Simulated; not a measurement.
Space group F-43m (No. 216). a = 6.556 Å, b = 6.556 Å, c = 6.556 Å, α = 90.00°, β = 90.00°, γ = 90.00°
```
atom site symmetry x y z
  Cd    4a      -43m  0.0000  0.0000  0.0000
  Te    4d      -43m  0.2500  0.2500  0.7500
```

Equation of state of this CdTe structure (not necessarily the ground state), with shape and atoms relaxed at each volume where symmetry leaves them free. All numbers below come from an electronic-structure code, DFT r2SCAN, scalar-relativistic, plane waves, PAW.

Settings: cutoff 500 eV, Γ-centred mesh 8×8×8 on the computed 2-atom cell, Gaussian smearing of 0.02 eV; no spin polarisation.

```tsv
V (Å³/atom)	E − E(largest V) (meV/atom)	P (GPa)	gap on mesh (eV)
33.107	4.54	2.93	1.37
34.163	-9.43	1.36	1.27
35.220	-13.90	0.03	1.17
36.276	-10.34	-1.08	1.07
37.333	0.00	-2.03	0.98
```

Task: Fit a third-order Birch–Murnaghan equation to E(V).

Result: V0 = 35.25 Å³/atom, B0 = 40 GPa, B0' = 4.6.

Spin-orbit coupling is left out, which matters for the bands of heavy elements.

Run times: 8 of the runs behind this (inputs of 2 atoms) needed 8.4 to 71 s of wall time each (median 11 s), on one thread of Arm Neoverse V1 or Intel Xeon Platinum 8488C (Sapphire Rapids). The hosts were shared, and the program was a development build.
